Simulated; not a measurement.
Clean, relaxed (101) surface of WC, space group P-6m2 (No. 187) (top face towards +c; held atoms: 1, 2, 3, 4, 5, 6, 7, 8, 9, 10, 11, 12, 13, 14, 15, 16):

```xyz
32
Lattice="5.8435 0.0000 0.0000 -2.9218 7.6180 0.0000 0.0000 0.0000 21.9892" Properties=species:S:1:pos:R:3 pbc="T T T"
W     2.9218    5.4899    8.0000
W     4.3827    1.6809    8.0000
W     0.0000    5.4899    8.0000
W     1.4609    1.6809    8.0000
C     0.0000    0.0566    8.3152
C    -1.4609    3.8656    8.3152
C     2.9218    0.0566    8.3152
C     1.4609    3.8656    8.3152
W     2.9218    3.3618    9.8913
W     1.4609    7.1708    9.8913
W     0.0000    3.3618    9.8913
W    -1.4609    7.1708    9.8913
C     2.9218    5.5465   10.2065
C     4.3827    1.7375   10.2065
C     0.0000    5.5465   10.2065
C     1.4609    1.7375   10.2065
W     2.9233    1.2325   11.7956
W     1.4625    5.0415   11.7956
W     0.0016    1.2325   11.7956
W    -1.4593    5.0415   11.7956
C     2.9241    3.4018   12.0847
C     1.4632    7.2108   12.0847
C     0.0023    3.4018   12.0847
C    -1.4586    7.2108   12.0847
W     0.0006    6.6763   13.6493
W     1.4614    2.8673   13.6493
W     2.9223    6.6763   13.6493
W     4.3832    2.8673   13.6493
C     2.9244    1.3951   13.9339
C     1.4635    5.2040   13.9339
C     0.0026    1.3951   13.9339
C    -1.4583    5.2040   13.9339
```

Level of theory: DFT PBE, scalar-relativistic, plane waves, PAW. Cutoff 420 eV; k points 4×3×1 on the computed 35-atom cell (Γ-centred); Gaussian smearing, width 0.10 eV; no spin polarisation. The cell repeats along c with a dipole correction in the vacuum.

H2S is put on the top face, one molecule per 44.5 Å², and relaxed from 2 starts; the cell is lengthened along c to keep the vacuum. E_ads is per molecule, from the clean relaxed slab and the free relaxed molecule; negative means bound; no zero-point or thermal terms, forces under 0.04 eV/Å, and the free molecule is spin-polarised where open-shell. Heights count from the highest slab atom. Δp counts per cell along +c.

| start | E_ads (eV) | molecule | lowest atom's height (Å) | shortest contact | Δφ top (eV) | Δp (e·Å) |
| --- | --- | --- | --- | --- | --- | --- |
| random tilt, lowest atom S over a top C site | -0.86 | whole | 2.25 | S–W 2.55 Å | -1.11 | +0.277 |
| flat, lowest atom S over a hollow W-W site | -2.06 | splits into H + HS | 0.77 | H–W 1.89 Å | +0.32 | -0.076 |

Each end is the local minimum that its start leads to. This functional has no dispersion correction, so weak binding is underestimated. The pieces were run without spin polarisation.

Cost: 6 runs of about 110 core-minutes in all, on Intel Xeon 6975P-C (Granite Rapids) (shared hosts).